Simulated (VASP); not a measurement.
The system is TePb2S.

```
Pb Te S
1.0
     2.22198    1.28286    7.25989
    -2.22198    1.28286    7.25989
     0.00000   -2.56572    7.25989
Pb Te S
2 1 1
Direct
  0.25829 0.25829 0.25829
  0.74171 0.74171 0.74171
  0.50000 0.50000 0.50000
  0.00000 0.00000 0.00000
```

The cell comes from a database or a generator and needn't be the stable form of this composition.

| Property | Result |
| --- | --- |
| Program | VASP 6.6.1 |
| Task | relaxation of cell and atoms |
| Functional | PBEsol |
| Potentials or basis | VASP PAW PBE potentials, release 64 (Pb_d, Te, S) |
| Cutoff | 600 eV |
| k mesh | 6 × 6 × 6 |
| Occupations | gaussian, width 0.02 eV |
| Spin | no spin polarisation |

At the start: pressure -2.6 GPa; volume 31.04 Å³/atom.

**Question.** Where does the relaxation end?

**Answer.** Over 5 steps the energy falls by 14.8 meV/atom and the volume is 29.32 Å³/atom (-5.5 %); space group R-3m (No. 166, to 0.05 Å).

Step by step:
```tsv
step	energy change (eV)	largest force (eV/Å)	pressure (GPa)	volume (Å³)
1	0.0000	0.0402	-2.60	124.17
2	-0.0529	0.0788	0.92	115.33
3	-0.0584	0.0692	0.01	117.31
4	-0.0588	0.0464	0.01	117.30
5	-0.0591	0.0147	0.00	117.28
```

Final structure:
```yaml
crystal:
  lattice:
    - [2.18054, 1.25893, 7.12048]
    - [-2.18054, 1.25893, 7.12048]
    - [0.00000, -2.51787, 7.12048]
  atoms:
    - { symbol: Pb, position: [0.25872, 0.25872, 0.25872] }
    - { symbol: Pb, position: [0.74128, 0.74128, 0.74128] }
    - { symbol: Te, position: [0.50000, 0.50000, 0.50000] }
    - { symbol: S, position: [0.00000, 0.00000, 0.00000] }
```

Caveat: the PAW data sets were made with another functional, which shifts forces and pressure a little.

Time and hardware: the PBEsol cell relaxation behind this (4 atoms in its input) took 6.7 min (wall time) on 2 MPI ranks of AMD EPYC 9R45 (Zen 5). Command: `mpirun -np 2 vasp_std > vasp.out`. The host was shared with other jobs, which can slow a run.
